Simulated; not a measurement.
Space group I4/mmm (No. 139). a = 4.783 Å, b = 4.783 Å, c = 16.821 Å, α = 90.00°, β = 90.00°, γ = 90.00°
| atom | site | symmetry | x | y | z |
| --- | --- | --- | --- | --- | --- |
| Ca | 4c | mmm. | 0.0000 | 0.5000 | 0.0000 |
| Ca | 4e | 4mm | 0.0000 | 0.0000 | 0.3258 |
| Bi | 4e | 4mm | 0.0000 | 0.0000 | 0.1364 |

Equation of state of this Ca2Bi structure (not necessarily the ground state), with shape and atoms relaxed at each volume where symmetry leaves them free. It has no gap at any of these volumes. All numbers below come from DFT PBEsol, scalar-relativistic, plane waves, PAW.

Plane waves to 420 eV, a k mesh through Γ of 10×10×10 on the computed 6-atom cell and Gaussian smearing (0.10 eV); no spin polarisation.

```json
{"V (Å³/atom)": "28.220", "E − E(largest V) (meV/atom)": "30.78", "P (GPa)": "5.43"}
{"V (Å³/atom)": "29.182", "E − E(largest V) (meV/atom)": "3.28", "P (GPa)": "3.76"}
{"V (Å³/atom)": "30.144", "E − E(largest V) (meV/atom)": "-14.96", "P (GPa)": "2.32"}
{"V (Å³/atom)": "31.106", "E − E(largest V) (meV/atom)": "-25.18", "P (GPa)": "1.08"}
{"V (Å³/atom)": "32.068", "E − E(largest V) (meV/atom)": "-28.42", "P (GPa)": "0.00"}
{"V (Å³/atom)": "33.030", "E − E(largest V) (meV/atom)": "-25.61", "P (GPa)": "-0.93"}
{"V (Å³/atom)": "33.992", "E − E(largest V) (meV/atom)": "-17.59", "P (GPa)": "-1.74"}
{"V (Å³/atom)": "35.275", "E − E(largest V) (meV/atom)": "0.00", "P (GPa)": "-2.64"}
```

Q: Fit a third-order Birch–Murnaghan equation to E(V).

A: V0 = 32.08 Å³/atom, B0 = 33 GPa, B0' = 3.8.

Spin-orbit coupling is left out, which matters for the bands of heavy elements.

Wall-clock times with 6 atoms in the input, where recorded: PBEsol cell relaxation, 2.1 min on one thread of Intel Xeon 6975P-C (Granite Rapids); PBEsol fixed-volume relaxation (4 runs), 3.4 to 3.5 min each on one thread of Arm Neoverse V1. Launch command: `dft run input.yaml --threads 1 --pin off --max-ram 2560MiB --backend cpu --events-out ev --progress --plain --runs-dir out`. This isn't a like-for-like benchmark. The hosts were shared, and the program was a development build.
